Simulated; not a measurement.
Does relaxation matter for the field gradients of K₂CaC₂O₆?

Start: an entry of the Crystallography Open Database (COD).

```cif
data_K2CaC2O6
_symmetry_space_group_name_H-M 'R-3m:H'
_symmetry_Int_Tables_number 166
_cell_length_a 5.3800
_cell_length_b 5.3800
_cell_length_c 18.1200
_cell_angle_alpha 90.000
_cell_angle_beta 90.000
_cell_angle_gamma 120.000
loop_
_atom_site_label
_atom_site_type_symbol
_atom_site_symmetry_multiplicity
_atom_site_Wyckoff_symbol
_atom_site_fract_x
_atom_site_fract_y
_atom_site_fract_z
K K 6 c 0.0000 0.0000 0.2130
Ca Ca 3 a 0.0000 0.0000 0.0000
C C 6 c 0.0000 0.0000 0.5860
O O 18 h 0.1380 0.8620 0.5860
```

One atom of each set is listed; the run and its k-mesh use a cell of 11 atoms with edges of 6.79, 6.79, 6.79 Å.

Computed with an electronic-structure code: DFT, PBE, plane waves and PAW (field gradients read without the response of the frozen cores, which leaves them typically 4 to 6 % off), scalar-relativistic, 420 eV cutoff, Γ-centred 5×5×5 k-points, Fermi–Dirac smearing 0.02 eV.

The largest force at the start is 0.71 eV/Å. Relaxing the ions at fixed cell moves them by 0.071 Å at most (atom 1, K) and 0.038 Å rms. End positions:

K (0.0000, 0.0000, 0.2091)
Ca (0.0000, 0.0000, 0.0000)
C (0.0000, 0.0000, 0.5878)
O (0.1390, 0.8610, 0.5872)

| site | moved (Å) | first shell before | first shell after | V_zz before (10²¹ V/m²) | η before |
| --- | --- | --- | --- | --- | --- |
| K | 0.071 | 9 O at 2.80–3.01 Å | 9 O at 2.82–2.97 Å | 2.77 | 0.00 |
| Ca | 0.000 | 6 O at 2.33 Å | 6 O at 2.31 Å | -0.39 | 0.00 |
| C | 0.033 | 3 O at 1.29 Å | 3 O at 1.30 Å | 2.65 | 0.00 |
| O | 0.024 | 1 C at 1.29 Å | 1 C at 1.30 Å | -12.16 | 1.00 |

(1) How do the gradients change?

Answers

(1) 

```csv
site,V_zz after,η after,change of V_zz
K,2.12,0.00,-0.65
Ca,-0.16,0.00,+0.23
C,2.62,0.00,-0.03
O,12.39,0.98,–
```

The largest change of V_zz along a kept axis is on K, from 2.77 to 2.12. In per cent, |V_zz| changes by -23 on K, -1 on C (all sites that start above 0.5, bar those whose gradient vanishes or changes sign or whose main axis turns by over 40°). On O the largest principal value lies along another axis in the second run, so the two V_zz can't be compared directly.

Before: At this cell the principal stresses reach 5 GPa in size with PBE, which can matter for small gradients.

Time and hardware: of two timed runs behind this (inputs of 11 atoms), the shorter needed 5.2 s of wall time and the longer 19 s, on one thread of Intel Xeon 6975P-C (Granite Rapids). Launch command: `dft run input.yaml --threads 1 --pin off --max-ram 3072MiB --backend cpu --events-out ev --progress --plain --runs-dir out`. The hosts were shared, so the times are rough. The program was a development build.
